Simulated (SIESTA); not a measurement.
Crystal: In3Cu.

```
CELL_PARAMETERS angstrom
7.04762 0.00000 0.00000
-3.52381 6.10342 0.00000
0.00000 0.00000 4.42876
ATOMIC_POSITIONS crystal
In 0.18050 0.36099 0.25000
In 0.18050 0.81950 0.25000
In 0.63901 0.81950 0.25000
In 0.81950 0.63901 0.75000
In 0.81950 0.18050 0.75000
In 0.36099 0.18050 0.75000
Cu 0.33333 0.66667 0.75000
Cu 0.66667 0.33333 0.25000
```

The cell comes from a database or a generator and needn't be the stable form of this composition.

- Program: SIESTA 5.4.2
- Task: single point
- Functional: PBEsol
- Potentials or basis: PseudoDojo 0.4 standard (PBEsol files)
- Basis: DZP (energy shift 0.003 Ry; two zetas on semicore shells)
- Grid cutoff: 800 Ry
- Energy shift: 0.003 Ry
- k mesh: 5 × 5 × 6
- Occupations: fermi-dirac, width 0.05 eV
- Spin: no spin polarisation

On this cell: pressure -3.6 GPa; largest force 0.103 eV/Å; band gap on the k mesh none (metal or under the smearing width).

The same run follows on a disturbed copy (atoms moved at random, drawn with an rms of 0.05 Å):

```
In Cu
1.0
     7.04762    0.00000    0.00000
    -3.52381    6.10342    0.00000
     0.00000    0.00000    4.42876
In Cu
6 2
Direct
  0.17771 0.35564 0.26069
  0.18946 0.82814 0.24775
  0.63345 0.81823 0.25136
  0.81930 0.64696 0.76126
  0.81639 0.18088 0.73700
  0.35551 0.17824 0.74686
  0.32521 0.65532 0.75328
  0.66282 0.34068 0.25359
```

Problem. What does the disturbed cell give?

Solution. The energy (extrapolated to zero smearing) moves by +4.1 meV/atom; pressure -3.6 GPa; largest force 0.299 eV/Å; band gap on the k mesh none (metal or under the smearing width).

Forces on the atoms (eV/Å):
```
In  -0.045  0.182 -0.234
In   0.045 -0.197  0.069
In  -0.053 -0.083 -0.010
In   0.060 -0.184 -0.131
In  -0.149  0.117  0.223
In   0.163  0.165  0.106
Cu   0.000  0.008  0.017
Cu  -0.020 -0.007 -0.043
```

Stress tensor (GPa, compression positive):
```
-2.74 -0.05 -0.05
-0.05 -2.95  0.05
-0.05  0.05 -5.01
```

Caveats: short orbitals over semicore shells can move pressures by several GPa; the basis of atomic orbitals isn't converged, which shifts pressures, moduli and gaps.

Run times: two timed runs behind this (PBEsol single point; inputs of 8 atoms) needed 10 min of wall time each, on one thread of Arm Neoverse V1. Launch command of the longer: `siesta In3Cu.fdf > In3Cu.out 2>&1`. The hosts were shared with other jobs.
